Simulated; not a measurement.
# KCl with hydrogen replacing Cl — gradients around a point defect

Defect: hydrogen replacing Cl, neutral cell, 54 atoms; a supercell of KCl (rock salt type, Fm-3m) built from a COD entry, with the ions relaxed around the defect (PBE).

Space group Fm-3m (No. 225); a = 18.8788 Å.

| site | Wyckoff | site symmetry | x | y | z |
| --- | --- | --- | --- | --- | --- |
| K1 | 32f | .3m | 0.3333 | 0.8333 | 0.8333 |
| K2 | 24e | 4m.m | 0.5000 | 0.0000 | 0.8393 |
| K6 | 48h | m.m2 | 0.8333 | 0.1667 | 0.0000 |
| K27 | 4a | m-3m | 0.0000 | 0.5000 | 0.5000 |
| H | 4b | m-3m | 0.5000 | 0.0000 | 0.0000 |
| Cl29 | 48i | m.m2 | 0.6661 | 0.1661 | 0.0000 |
| Cl32 | 32f | .3m | 0.8333 | 0.1667 | 0.1667 |
| Cl42 | 24e | 4m.m | 0.0000 | 0.5000 | 0.3315 |

One atom of each set is listed; the run and its k-mesh use a cell of 54 atoms with edges of 13.35, 13.35, 13.35 Å.

Method: Kohn–Sham DFT, PBE, plane waves and PAW, scalar-relativistic, 420 eV cutoff, Γ-centred 2×2×2 k-points, Fermi–Dirac smearing 0.01 eV.

V_zz is the principal component of the electric field gradient with the largest magnitude, η = (V_xx − V_yy)/V_zz and C_Q = eQV_zz/h.

Moments used: Q(2H) = 2.858 mb; Q(39K) = 60.30 mb; Q(35Cl) = -81.12 mb.

Q: What gradients do the nuclei at and around the defect feel?

A: The run is not spin-polarised.

```csv
site,atoms alike,distance (Å),to the next image (Å),V_zz (10²¹ V/m²),η,C_Q (MHz)
H,1,0.00,13.35,0.00,–,0
K2,6,3.03,11.41,0.46,0.00,0.665
Cl29,12,4.44,8.91,0.30,0.80,-0.598
K1,8,5.45,9.44,-0.013,0.00,-0.019
Cl42,6,6.26,9.96,0.17,0.00,-0.341
K6,12,7.04,7.04,0.10,0.90,0.150
Cl32,8,7.71,7.71,-0.009,0.00,0.017
K27,1,9.44,9.44,0.00,–,0
```

In the pure host every site is cubic and has no gradient, so all of these come from the defect and its images; values under about 0.05 can also be noise of the relaxation.

The impurity has 6 K at 3.03 Å.

The defect repeats with the cell of 54 atoms, so it feels its images. K6, Cl32 and K27 lie about as near to a second image as to the first, so V_zz and η there (zeros too) aren't those beside a lone defect. The relaxation keeps the site symmetry m-3m of the start, so the impurity can't leave its site; a start off the site could end lower. Where η is near 1 the sign of V_zz means little.

Time and hardware: a run of the calculation behind this (54 atoms in its input) took 81 s of wall time on 4 threads of Arm Neoverse V2, with a peak memory of 6.2 GiB. Command: `dft run input.yaml --threads 4 --pin off --max-ram 8192MiB --backend cpu --events-out ev --progress --plain --runs-dir out`. The machine was shared with other jobs. The program was a development build.
